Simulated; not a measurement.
# Ge (diamond type): a single-point run

Wanted: a converged single-point run for Ge (diamond type), and a check of what comes out. The structure is shown as the input types it.

Program: an electronic-structure code. Level of theory: Kohn-Sham DFT, with the functional, basis and potentials that each input names. These are calculated values, not measurements.

**Measured values to compare with.**

The values are for bulk germanium in the cubic diamond structure (Fd-3m); all but the Raman line are taken from reference works and serve as general guides rather than fine tests. The room-temperature lattice constant is 0.5658 nm [5] and the density at 298 K is 5.3234 g/cm³ [6]; the two agree to within 0.1%. At room temperature the linear thermal expansion coefficient is 5.8 × 10⁻⁶ /K and the specific heat is 0.31 J/(g K) [7]. The room-temperature elastic constants are C11 = 1.289, C12 = 0.483 and C44 = 0.671, in units of 10¹² dyn/cm² [3]. Coherent inelastic neutron scattering at room temperature puts the zone-centre optical phonon at 9.02 ± 0.02 THz [1]. Micro-Raman scattering with 488 nm excitation gives 301 cm⁻¹ for the same mode in a bulk reference sample [8], which agrees within the neutron uncertainty. At X the neutron frequencies are 2.38 ± 0.02 THz (TA), 7.14 ± 0.02 THz (the degenerate LA/LO mode) and 8.17 ± 0.03 THz (TO) [1]. At L they are 1.87 ± 0.02 THz (TA), 6.63 ± 0.04 THz (LA), 7.27 ± 0.02 THz (the optical mode of L1 symmetry) and 8.55 ± 0.03 THz (TO) [1].

The fundamental gap is indirect, from Γ8 to L6, and magnetotransmission at 1.5 K gives 0.744 ± 0.001 eV [4]. The 1S indirect exciton, measured at 2.1 and 5.1 K, lies at 0.74046 ± 0.00003 eV [4], lower by the exciton binding energy of roughly 4 meV, so it is not itself the band gap. The direct gap at Γ, from magnetoabsorption, is 0.898 ± 0.001 eV at 1.5 K and 0.805 ± 0.001 eV at 293 K [4], a fall of 0.093 eV on warming. Electroreflectance at 10 K gives a valence-band spin-orbit splitting of 0.297 eV [4]. A static calculation without spin-orbit coupling misses the rise of the valence-band top by a third of this splitting, about 0.1 eV, as well as the zero-point lowering of the gaps, and both omissions make its gaps larger. The pressure coefficients are 5 × 10⁻⁶ eV cm²/kgf for the indirect gap and 12 × 10⁻⁶ eV cm²/kgf for the direct gap [9], or about 0.05 and 0.12 eV/GPa. The static dielectric constant at room temperature is 16.0 [7].

Cyclotron and magnetophonon resonance over 30–100 K give electron masses at the L minimum of 0.0807 ± 0.0008 m0 (transverse) and 1.57 ± 0.03 m0 (longitudinal) [2]. At 30 K the electron mass at Γ is 0.0380 ± 0.0005 m0 from piezomagnetoreflectance, and the split-off hole mass is 0.095 ± 0.007 m0 from piezomagnetoabsorption [2]. Cyclotron resonance at 4 K, with the field along [100], [110] and [111] in turn, gives heavy-hole masses of 0.284 ± 0.001, 0.352 ± 0.004 and 0.376 ± 0.001 m0, and light-hole masses of 0.0438 ± 0.0003, 0.0430 ± 0.0003 and 0.0426 ± 0.0002 m0 [2]. These hole masses describe orbits around the field direction, not the band curvature along it.

Sources

[1] a printed reference work, on heat capacities and phonon frequencies of group IV semiconductors
[2] a printed reference work, on effective masses and transport in group IV semiconductors
[3] a printed reference work, on silicon and semiconductor properties for mechanical sensors
[4] a printed reference work, on band gaps and excitons of Group IV semiconductors
[5] a printed reference work, on introduction to compound semiconductors and their properties
[6] a printed reference work, on unit conversions and silicon and germanium properties
[7] a printed reference work, on semiconductor property tables for germanium, silicon, gallium arsenide
[8] "Defect-free high Sn-content GeSn on insulator grown by rapid melting growth" (2016, doi:10.1038/srep38386)
[9] a printed reference work, on pressure dependence of semiconductor energy gaps

Compared below:

From “Electronic and optical properties of SixGe1-x-ySny alloys lattice-matched to Ge”, 2021, arxiv:2109.02782, for a bulk crystal of Ge at 300 K: band gap 0.807 eV (direct).

How close the calculation comes is told below.

**1. The starting structure**

It takes space group Fd-3m (No. 227, cubic). Conventional cell: a = 5.645 Å, b = 5.645 Å, c = 5.645 Å, α = 90.00°, β = 90.00°, γ = 90.00°. Ge (site symmetry -43m) is surrounded by 4 Ge at 2.44 Å.

Structure file:

```cif
data_structure
_symmetry_space_group_name_H-M 'P 1'
_symmetry_Int_Tables_number 1
_cell_length_a 3.9915
_cell_length_b 3.9915
_cell_length_c 3.9915
_cell_angle_alpha 60.000
_cell_angle_beta 60.000
_cell_angle_gamma 60.000
_cell_volume 44.97
loop_
_atom_site_label
_atom_site_type_symbol
_atom_site_fract_x
_atom_site_fract_y
_atom_site_fract_z
_atom_site_occupancy
Ge1 Ge 0.00000 0.00000 0.00000 1
Ge2 Ge 0.25000 0.25000 0.25000 1
```

**2. Running it**

input.yaml

```yaml
crystal:
  lattice:
    - [0.0, 2.8223955574, 2.8223955574]
    - [2.8223955574, 0.0, 2.8223955574]
    - [2.8223955574, 2.8223955574, 0.0]
  atoms:
    - { symbol: Ge, position: [0.0, 0.0, 0.0] }
    - { symbol: Ge, position: [0.25, 0.25, 0.25] }
kpoints:
  mp_grid: { grid: [11, 11, 11] }
scf:
  occupations: { method: fermi_dirac, width: 0.05 }
  max_iter: 50
hamiltonian:
  xc: pbe
  pseudopotentials: { kind: paw }
  hubbard: { sites: [{ species: Ge, l: p, u_eff: -5.0 }] }
output:
  forces: true
  stress: true
  eigenvalues: true
  efg: { contact_densities: true }
```

Command:

```sh
$ dft run input.yaml --threads 1 --pin off --max-ram 2048MiB --backend cpu --events-out ev --progress --plain --runs-dir out
```

**Question.** How will this run end, and is anything wrong with its input?

This run ends as converged. Convergence says nothing about whether the input makes sense.

Look at the input: hamiltonian.hubbard.sites is [{species: Ge, l: p, u_eff: -5.0}]. The U is far outside the few eV that correlated shells need; it reshapes the shell's occupations.

The test: delete hamiltonian.hubbard.sites.

Timing: of two timed runs behind this (inputs of 2 atoms), the shorter took 2.9 s of wall time and the longer 3.3 s, on one thread of AMD EPYC 7R13 (Zen 3). The hosts were shared, and the program was a development build.
